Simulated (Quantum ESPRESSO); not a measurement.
# HgS (Fm-3m) in Quantum ESPRESSO: further runs, part 2 of 2

Quantum ESPRESSO 7.5. The steps go on from the part before.

## Step 5: Relaxation of cell and atoms, PBEsol, target pressure 10 GPa, at which the enthalpy is minimised

Input file pw.in:

```
&CONTROL
  calculation = 'vc-relax'
  prefix = 'pwscf'
  outdir = './tmp'
  pseudo_dir = './pseudo'
  tprnfor = .true.
  tstress = .true.
  disk_io = 'low'
  nstep = 40
  forc_conv_thr = 0.0004
  etot_conv_thr = 1d-05
/
&SYSTEM
  ibrav = 0
  nat = 2
  ntyp = 2
  ecutwfc = 69
  ecutrho = 506
  nbnd = 20
  input_dft = 'pbesol'
  occupations = 'smearing'
  smearing = 'fd'
  degauss = 0.00367493
/
&ELECTRONS
  conv_thr = 4d-10
  electron_maxstep = 120
  mixing_beta = 0.5
/
&IONS
  ion_dynamics = 'bfgs'
/
&CELL
  cell_dynamics = 'bfgs'
  press = 100
  press_conv_thr = 0.3
/
ATOMIC_SPECIES
Hg   200.5920 Hg_ONCV_PBE-1.0.oncvpsp.upf
S     32.0600 s_pbe_v1.4.uspp.F.UPF
CELL_PARAMETERS bohr
   0.0000000000    5.2737815282    5.2737815282
   5.2737815282    0.0000000000    5.2737815282
   5.2737815282    5.2737815282    0.0000000000
ATOMIC_POSITIONS bohr
Hg     0.0000000000    0.0000000000    0.0000000000
S      5.2737815282    5.2737815282    5.2737815282
K_POINTS automatic
8 8 8 0 0 0
```

Potentials or basis: SSSP 1.3 efficiency PBE.

Run with:

```console
> OMP_NUM_THREADS=1 pw.x -in pw.in > pw.out
```

pw.out:

```text
This program is part of the open-source Quantum ESPRESSO suite
     for quantum simulation of materials; please cite
         "P. Giannozzi et al., J. Phys.:Condens. Matter 21 395502 (2009);
         "P. Giannozzi et al., J. Phys.:Condens. Matter 29 465901 (2017);
         "P. Giannozzi et al., J. Chem. Phys. 152 154105 (2020);
     in publications or presentations arising from this work. More details at

     IMPORTANT: XC functional enforced from input :
     Exchange-correlation= PBESOL
                           (   1   4  10   8   0   0   0)
     Any further DFT definition will be discarded
     Please, verify this is what you really want

     Message from routine setup:
     using ibrav=0 with symmetry is DISCOURAGED, use correct ibrav instead

     G-vector sticks info
     --------------------
     sticks:   dense  smooth     PW     G-vecs:    dense   smooth      PW
     Sum        1945    1057    313                56377    22659    3695

     Using Slab Decomposition

     bravais-lattice index     =            0
     lattice parameter (alat)  =       7.4583  a.u.
     unit-cell volume          =     293.3570 (a.u.)^3
     number of atoms/cell      =            2
     number of atomic types    =            2
     number of electrons       =        26.00
     number of Kohn-Sham states=           20
     kinetic-energy cutoff     =      69.0000  Ry
     charge density cutoff     =     506.0000  Ry
     scf convergence threshold =      4.0E-10
     mixing beta               =       0.5000
     number of iterations used =            8  plain     mixing
     energy convergence thresh.=      1.0E-05
     force convergence thresh. =      4.0E-04
     press convergence thresh. =      3.0E-01
     Exchange-correlation= PBESOL
                           (   1   4  10   8   0   0   0)
     nstep                     =           40

     celldm(1)=   7.458253  celldm(2)=   0.000000  celldm(3)=   0.000000
     celldm(4)=   0.000000  celldm(5)=   0.000000  celldm(6)=   0.000000

     crystal axes: (cart. coord. in units of alat)
               a(1) = (   0.000000   0.707107   0.707107 )
               a(2) = (   0.707107   0.000000   0.707107 )
               a(3) = (   0.707107   0.707107   0.000000 )

     reciprocal axes: (cart. coord. in units 2 pi/alat)
               b(1) = ( -0.707107  0.707107  0.707107 )
               b(2) = (  0.707107 -0.707107  0.707107 )
               b(3) = (  0.707107  0.707107 -0.707107 )

     PseudoPot. # 1 for Hg read from file:
     Hg_ONCV_PBE-1.0.oncvpsp.upf
     Pseudo is Norm-conserving, Zval = 20.0
     Generated using ONCVPSP code by D. R. Hamann
     Using radial grid of 1262 points,  8 beta functions with:
                l(1) =   0
                l(2) =   0
                l(3) =   1
                l(4) =   1
                l(5) =   2
                l(6) =   2
                l(7) =   3
                l(8) =   3

     PseudoPot. # 2 for S  read from file:
     s_pbe_v1.4.uspp.F.UPF
     Pseudo is Ultrasoft + core correction, Zval =  6.0
     Generated by new atomic code, or converted to UPF format
     Using radial grid of  907 points,  6 beta functions with:
                l(1) =   0
                l(2) =   0
                l(3) =   1
                l(4) =   1
                l(5) =   2
                l(6) =   2
     Q(r) pseudized with  8 coefficients,  rinner =    1.300   1.300   1.300
                                                       1.300   1.300

     atomic species   valence    mass     pseudopotential
     Hg               20.00   200.59200     Hg( 1.00)
     S                 6.00    32.06000     S ( 1.00)

     48 Sym. Ops., with inversion, found

   Cartesian axes

     site n.     atom                  positions (alat units)
         1        Hg     tau(   1) = (   0.0000000   0.0000000   0.0000000  )
         2        S      tau(   2) = (   0.7071068   0.7071068   0.7071068  )

     number of k points=    29  Fermi-Dirac smearing, width (Ry)=  0.0037
                       cart. coord. in units 2pi/alat
        k(    1) = (   0.0000000   0.0000000   0.0000000), wk =   0.0039062
        k(    2) = (   0.0883883   0.0883883  -0.0883883), wk =   0.0312500
        k(    3) = (   0.1767767   0.1767767  -0.1767767), wk =   0.0312500
[... 313 lines left out ...]
   0.00000000  -0.00034565   0.00000000            0.00      -50.85        0.00
   0.00000000   0.00000000  -0.00034565            0.00        0.00      -50.85

     BFGS Geometry Optimization
     Energy error            =      2.4E-02 Ry
     Gradient error          =      3.5E-32 Ry/Bohr
     Cell gradient error     =      1.5E+02 kbar

     number of scf cycles    =   1
     number of bfgs steps    =   0
[... 1411 lines left out ...]
     Energy error            =      7.6E-08 Ry
     Gradient error          =      4.9E-31 Ry/Bohr
     Cell gradient error     =      3.8E-03 kbar

     bfgs converged in   6 scf cycles and   5 bfgs steps
     (criteria: energy <  1.0E-05 Ry, force <  4.0E-04 Ry/Bohr, cell <  3.0E-01 kbar)

     End of BFGS Geometry Optimization

     Final enthalpy           =    -333.7157422674 Ry

Begin final coordinates
     new unit-cell volume =    247.87147 a.u.^3 (    36.73076 Ang^3 )
     density =     10.51783 g/cm^3

CELL_PARAMETERS (bohr)
   0.000000000   4.985769324   4.985769324
   4.985769324   0.000000000   4.985769324
   4.985769324   4.985769324   0.000000000

ATOMIC_POSITIONS (bohr)
Hg              -0.0000000000       -0.0000000000        0.0000000000
S                4.9857693237        4.9857693237        4.9857693237
End final coordinates

     Final scf calculation at the relaxed structure.
     The G-vectors are recalculated for the final unit cell
     Results may differ from those at the preceding step.

     G-vector sticks info
     --------------------
     sticks:   dense  smooth     PW     G-vecs:    dense   smooth      PW
     Sum        1735     955    283                47591    19195    3143

     Using Slab Decomposition

     bravais-lattice index     =            0
     lattice parameter (alat)  =       7.4583  a.u.
     unit-cell volume          =     247.8715 (a.u.)^3
     number of atoms/cell      =            2
     number of atomic types    =            2
     number of electrons       =        26.00
     number of Kohn-Sham states=           20
     kinetic-energy cutoff     =      69.0000  Ry
     charge density cutoff     =     506.0000  Ry
     scf convergence threshold =      4.0E-12
     mixing beta               =       0.5000
     number of iterations used =            8  plain     mixing
     press convergence thresh. =      3.0E-01
     Exchange-correlation= PBESOL
                           (   1   4  10   8   0   0   0)

     celldm(1)=   7.458253  celldm(2)=   0.000000  celldm(3)=   0.000000
     celldm(4)=   0.000000  celldm(5)=   0.000000  celldm(6)=   0.000000

     crystal axes: (cart. coord. in units of alat)
               a(1) = (   0.000000   0.668490   0.668490 )
               a(2) = (   0.668490   0.000000   0.668490 )
               a(3) = (   0.668490   0.668490   0.000000 )

     reciprocal axes: (cart. coord. in units 2 pi/alat)
               b(1) = ( -0.747954  0.747954  0.747954 )
               b(2) = (  0.747954 -0.747954  0.747954 )
               b(3) = (  0.747954  0.747954 -0.747954 )

     PseudoPot. # 1 for Hg read from file:
     Hg_ONCV_PBE-1.0.oncvpsp.upf
     Pseudo is Norm-conserving, Zval = 20.0
     Generated using ONCVPSP code by D. R. Hamann
     Using radial grid of 1262 points,  8 beta functions with:
                l(1) =   0
                l(2) =   0
                l(3) =   1
                l(4) =   1
                l(5) =   2
                l(6) =   2
                l(7) =   3
                l(8) =   3

     PseudoPot. # 2 for S  read from file:
     s_pbe_v1.4.uspp.F.UPF
     Pseudo is Ultrasoft + core correction, Zval =  6.0
     Generated by new atomic code, or converted to UPF format
     Using radial grid of  907 points,  6 beta functions with:
                l(1) =   0
                l(2) =   0
                l(3) =   1
                l(4) =   1
                l(5) =   2
                l(6) =   2
     Q(r) pseudized with  8 coefficients,  rinner =    1.300   1.300   1.300
                                                       1.300   1.300

     atomic species   valence    mass     pseudopotential
     Hg               20.00   200.59200     Hg( 1.00)
     S                 6.00    32.06000     S ( 1.00)

     48 Sym. Ops., with inversion, found

   Cartesian axes

     site n.     atom                  positions (alat units)
         1        Hg     tau(   1) = (  -0.0000000  -0.0000000   0.0000000  )
         2        S      tau(   2) = (   0.6684902   0.6684902   0.6684902  )

     number of k points=    29  Fermi-Dirac smearing, width (Ry)=  0.0037
                       cart. coord. in units 2pi/alat
        k(    1) = (   0.0000000   0.0000000   0.0000000), wk =   0.0039062
        k(    2) = (   0.0934943   0.0934943  -0.0934943), wk =   0.0312500
        k(    3) = (   0.1869885   0.1869885  -0.1869885), wk =   0.0312500
        k(    4) = (   0.2804828   0.2804828  -0.2804828), wk =   0.0312500
        k(    5) = (  -0.3739771  -0.3739771   0.3739771), wk =   0.0156250
        k(    6) = (   0.1869885  -0.0000000   0.0000000), wk =   0.0234375
[... 21 lines left out ...]
        k(   28) = (  -0.7479541   0.1869885  -0.0000000), wk =   0.0468750
        k(   29) = (  -0.7479541   0.3739771  -0.0000000), wk =   0.0234375

     Dense  grid:    47591 G-vectors     FFT dimensions: (  54,  54,  54)

     Smooth grid:    19195 G-vectors     FFT dimensions: (  40,  40,  40)

     Initial potential from superposition of free atoms

     starting charge      25.9999, renormalised to      26.0000
     Starting wfcs are   14 randomized atomic wfcs +    6 random wfcs

     Self-consistent Calculation

     iteration #  1     ecut=    69.00 Ry     beta= 0.50
     Davidson diagonalization with overlap
     c_bands:  3 eigenvalues not converged
     c_bands:  1 eigenvalues not converged
     c_bands:  1 eigenvalues not converged
     c_bands:  1 eigenvalues not converged
     c_bands:  1 eigenvalues not converged
     c_bands:  1 eigenvalues not converged
[... 296 lines left out ...]
          total   stress  (Ry/bohr**3)                   (kbar)     P=       99.98
   0.00067968   0.00000000   0.00000000           99.98        0.00        0.00
   0.00000000   0.00067968   0.00000000            0.00       99.98        0.00
   0.00000000   0.00000000   0.00067968            0.00        0.00       99.98

=------------------------------------------------------------------------------=
   JOB DONE.
=------------------------------------------------------------------------------=
```

What came out:

```yaml
Free_energy: -4542.7264 eV
Relaxed_volume: 18.37 Å³/atom
Relaxed_cell: a = 3.731 Å, b = 3.731 Å, c = 3.731 Å, α = 60.00°, β = 60.00°, γ = 60.00°
Space_group_after_relaxing_to_0.05_Å: Fm-3m (No. 225)
Energy_change_on_relaxing_the_enthalpy_is_what_falls: +25.4 meV/atom
Ionic_steps: 6
Pressure_after_relaxing: 10.0 GPa
Band_gap_on_the_k_mesh: none (metal or under the smearing width)
```

Step by step:
| step | energy change (eV) | largest force (eV/Å) | pressure (GPa) | volume (Å³) |
| --- | --- | --- | --- | --- |
| 1 | 0.0000 | 0.0000 | -5.08 | 43.47 |
| 2 | -0.0527 | 0.0000 | 0.35 | 40.21 |
| 3 | 0.1330 | 0.0000 | 14.23 | 35.64 |
| 4 | 0.0395 | 0.0000 | 9.35 | 36.92 |
| 5 | 0.0501 | 0.0000 | 9.97 | 36.74 |
| 6 | 0.0507 | 0.0000 | 10.00 | 36.73 |

Final structure:
```
Hg S
1.0
     0.00000    2.63836    2.63836
     2.63836    0.00000    2.63836
     2.63836    2.63836    0.00000
Hg S
1 1
Direct
  0.00000 0.00000 0.00000
  0.50000 0.50000 0.50000
```

Caveat: the potentials were made for another functional, which shifts forces and pressure; the volume moved by over 15 % at a fixed basis, so the end points are rough.

## Step 6: Relaxation of cell and atoms, PBEsol, target pressure 20 GPa, at which the enthalpy is minimised

pw.in, as its differences from that of step 5:

```diff
@@ -34,3 +34,3 @@
   cell_dynamics = 'bfgs'
-  press = 100
+  press = 200
   press_conv_thr = 0.3
```

Potentials or basis: SSSP 1.3 efficiency PBE.

Run with:

```console
> OMP_NUM_THREADS=1 pw.x -in pw.in > pw.out
```

It converged, with:

```yaml
Free_energy: -4542.5109 eV
Relaxed_volume: 17.19 Å³/atom
Relaxed_cell: a = 3.650 Å, b = 3.650 Å, c = 3.650 Å, α = 60.00°, β = 60.00°, γ = 60.00°
Space_group_after_relaxing_to_0.05_Å: Fm-3m (No. 225)
Energy_change_on_relaxing_the_enthalpy_is_what_falls: +133.0 meV/atom
Ionic_steps: 6
Pressure_after_relaxing: 20.0 GPa
Band_gap_on_the_k_mesh: none (metal or under the smearing width)
```

The path:
| step | energy change (eV) | largest force (eV/Å) | pressure (GPa) | volume (Å³) |
| --- | --- | --- | --- | --- |
| 1 | 0.0000 | 0.0000 | -5.08 | 43.47 |
| 2 | -0.0168 | 0.0000 | 5.47 | 38.15 |
| 3 | 0.5322 | 0.0000 | 29.93 | 32.66 |
| 4 | 0.2299 | 0.0000 | 18.51 | 34.69 |
| 5 | 0.2632 | 0.0000 | 19.88 | 34.41 |
| 6 | 0.2661 | 0.0000 | 20.00 | 34.38 |

Final structure:
```yaml
crystal:
  lattice:
    - [0.00000, 2.58094, 2.58094]
    - [2.58094, 0.00000, 2.58094]
    - [2.58094, 2.58094, 0.00000]
  atoms:
    - { symbol: Hg, position: [0.00000, 0.00000, 0.00000] }
    - { symbol: S, position: [0.50000, 0.50000, 0.50000] }
```

Levels at points of the mesh, in eV from the Fermi level:
| k point | band 10 | band 11 | band 12 | band 13 | band 14 | band 15 | band 16 | band 17 |
| --- | --- | --- | --- | --- | --- | --- | --- | --- |
| (0.00, 0.00, 0.00) | -7.39 | -2.14 | -2.14 | -2.14 | -0.22 | 9.38 | 9.38 | 9.38 |
| (0.00, 0.00, -0.50) | -6.79 | -5.78 | 0.24 | 0.24 | 2.29 | 4.84 | 4.84 | 6.32 |
| (0.00, -0.50, -0.50) | -6.44 | -5.47 | -3.86 | -3.86 | -2.20 | 6.21 | 9.96 | 11.82 |

Caveat: the potentials were made for another functional, which shifts forces and pressure; the volume moved by over 15 % at a fixed basis, so the end points are rough. The run has no spin-orbit coupling, so splittings on Hg are missing.

## Step 7: Summary

| cell | gap on the mesh (eV) | pressure (GPa) |
| --- | --- | --- |
| relaxed to 0.3 kbar | none | 0.0 |
| relaxed to 2 GPa | none | 2.0 |
| relaxed to 5 GPa | none | 5.0 |
| relaxed to 10 GPa | none | 10.0 |
| relaxed to 20 GPa | none | 20.0 |

Alike in all rows: task relaxation of cell and atoms; level PBEsol; potentials or basis SSSP 1.3 efficiency PBE; no spin polarisation; k mesh 8 × 8 × 8; cutoff (eV) 939; smearing fermi-dirac 0.05 eV.

Caveats: the potentials were made for another functional, which shifts forces and pressure; the volume moved by over 15 % at a fixed basis, so the end points are rough (some runs).

Total energies depend on the potentials used, so only differences within one code and one set of settings carry meaning.
